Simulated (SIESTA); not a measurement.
Cd2TeSe under changes of volume

One of the cells (32.025 Å³/atom); the others are scaled copies at fixed shape and fractional positions:

```xyz
4
Lattice="4.4999 0.0000 0.0000 0.0000 4.4999 0.0000 0.0000 0.0000 6.3264" Properties=species:S:1:pos:R:3 pbc="T T T"
Te    0.0000    0.0000    3.1632
Cd    0.0000    2.2499    1.4697
Cd    2.2499    0.0000    4.8567
Se    2.2499    2.2499    0.0000
```

The cell comes from a database or a generator and needn't be the stable form of this composition.

* Program: SIESTA 5.4.2
* Functional: LDA
* Potentials or basis: PseudoDojo 0.4 standard (LDA files)
* Basis: DZP (energy shift 0.003 Ry; two zetas on semicore shells)
* Grid cutoff: 800 Ry
* Energy shift: 0.003 Ry
* k mesh: 6 × 6 × 4
* Occupations: fermi-dirac, width 0.05 eV
* Spin: no spin polarisation

```csv
volume (Å³/atom),energy over the lowest point (meV/atom),pressure (GPa),gap on the mesh (eV),largest force (eV/Å)
30.104,0.00,-0.2,0.59,0.073
30.744,?,?,?,?
31.385,10.30,-2.2,0.47,0.091
32.025,20.93,-3.1,0.41,0.099
32.666,34.66,-3.8,0.35,0.105
33.306,51.08,-4.4,0.30,0.110
33.947,69.88,-5.0,0.25,0.114
```

**Question.** What does the run at 30.744 Å³/atom give?

**Answer.** Energy over the lowest point 3.16 meV/atom; pressure -1.3 GPa; gap on the mesh 0.53 eV; largest force 0.083 eV/Å.

Worked out: A Birch-Murnaghan fit of order 3 (a polynomial in V^(-2/3)) to the other rows has its minimum at 29.97 Å³/atom, just outside them, with B0 = V·E''(V) = 54 GPa and B' = 5.0 at fixed shape and positions, which overstates the stiffness. It gives 3.15 meV/atom at 30.744 Å³/atom, against the run's 3.16, and -dE/dV = -1.3 GPa, against -1.3. A straight line through the other rows of the gap, of slope -2.85 eV per unit of ln V (its deformation potential), gives 0.53 eV, against the run's 0.53.

Energies are extrapolated to zero smearing.

Caveats: spin-orbit coupling is left out, which moves the levels of the heavy elements; the basis of atomic orbitals isn't converged, which shifts pressures, moduli and gaps.

A mesh can miss the band edges.

Timing: 7 timed runs behind this (LDA single point; inputs of 4 atoms) took 52 to 57 s of wall time each (median 55 s), on one thread of Intel Xeon 6975P-C (Granite Rapids). Launch command of the longest: `siesta Cd2TeSe.fdf > Cd2TeSe.out 2>&1`. The hosts were shared, so the times are rough.
